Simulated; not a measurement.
Run this with the DFT code, driven from Python and show what comes out.

`sym_bif3.py`
```python
"""What the space group makes of the typed atoms of BiF3."""

import logging
import sys

import dft
import numpy as np

logging.basicConfig(stream=sys.stdout, format="%(levelname)s:%(name)s:%(message)s")
logger = logging.getLogger("calc")
logger.setLevel(logging.INFO)


def main() -> None:
    cell = (
        dft.Lattice.fcc(5.7832)
        .space_group(225)
        .atom("Bi", [0.0, 0.0, 0.0])
        .atom("F", [0.5, 0.0, 0.0])
        .atom("F", [0.25, 0.75, 0.75])
        .primitive()
    )

    read = cell.crystallographic_orbits()
    print("group", read["space_group"], read["hermann_mauguin"], "conventional content", read["formula"])
    print("orbits:", [orbit["symbol"] + " " + str(orbit["wyckoff"]) for orbit in read["orbits"]])
    for pair in read["least_distances"]:
        logger.info(f"  shortest {pair['first']}-{pair['second']}: {pair['distance_ang']:.3f} A")
    print("atoms in the primitive and conventional cells:", len(cell.primitive().resolved().sites), len(cell.conventional().resolved().sites))
    built = cell.resolved()
    vectors = np.array(built.lattice.vectors)
    logger.info("cell vectors (A)")
    print(vectors.round(4) + 0.0)
    for index, site in enumerate(built.sites):
        print(index, site.symbol, np.round(site.position, 4) + 0.0)


if __name__ == "__main__":
    main()
```

```console
$ python sym_bif3.py
group 225 Fm-3m conventional content Bi4F12
orbits: ['Bi 4a', 'F 4b', 'F 8c']
INFO:calc:  shortest Bi-Bi: 4.089 A
INFO:calc:  shortest Bi-F: 2.504 A
INFO:calc:  shortest F-F: 2.504 A
atoms in the primitive and conventional cells: 4 16
INFO:calc:cell vectors (A)
[[0.     2.8916 2.8916]
 [2.8916 0.     2.8916]
 [2.8916 2.8916 0.    ]]
0 Bi [0. 0. 0.]
1 F [0.5 0.5 0.5]
2 F [0.25 0.25 0.25]
3 F [0.75 0.75 0.75]
```

The run behind this (4 atoms in its input) took 0.4 s (wall time) on one thread of Intel Xeon 6975P-C (Granite Rapids). The host was shared, and the program was a development build.
